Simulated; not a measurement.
A relaxed cell of BaHI against its rivals

Atoms and cell were relaxed at zero pressure (-1.4 % in volume from the start). The relaxed cell:

```
I Ba H
1.0
     4.73918    0.00000    0.00000
     0.00000    4.73918    0.00000
     0.00000    0.00000    7.88760
I Ba H
2 2 2
Direct
  0.25000 0.25000 0.66206
  0.75000 0.75000 0.33794
  0.25000 0.25000 0.17015
  0.75000 0.75000 0.82985
  0.75000 0.25000 0.00000
  0.25000 0.75000 0.00000
```

Space group P4/nmm (No. 129); conventional cell a = 4.739 Å, b = 4.739 Å, c = 7.888 Å, α = 90.00°, β = 90.00°, γ = 90.00°.

All energies were calculated with an electronic-structure code (PBE; 420 eV; 6×6×4 Γ-centred mesh; fermi-dirac occupations of width 0.100 eV). Spin: none; no U, no spin-orbit coupling.

Q: What is its formation energy?

A: -1.238 eV an atom at 0 K against the elements' lowest computed crystals and the free molecules of gases, with no empirical correction.

Q: Is it stable against splitting into other phases?

A: Against the table of rival phases, relaxed alike, its height over the hull falls in the band under 25 meV an atom.

The start was: a database entry at a slightly scaled volume.

Caveats: differences under 20 meV an atom lie within the error of meshes and cutoff; the relaxation keeps the start's symmetry, so a distorted cell may lie lower; zero-point energy is left out, some tens of meV an atom in hydrides, and rivals outside our set may lie lower; no spin-orbit coupling, which can move compounds of heavy elements by tens of meV.

Run time: the run behind this (6 atoms in its input) took 62 s of wall time on 2 threads of Arm Neoverse V1, with a peak memory of 0.53 GiB. The command was `dft run input.yaml --threads 2 --pin off --max-ram 2560MiB --backend cpu --events-out ev --progress --plain --runs-dir out`. The host was shared, and the program was a development build.
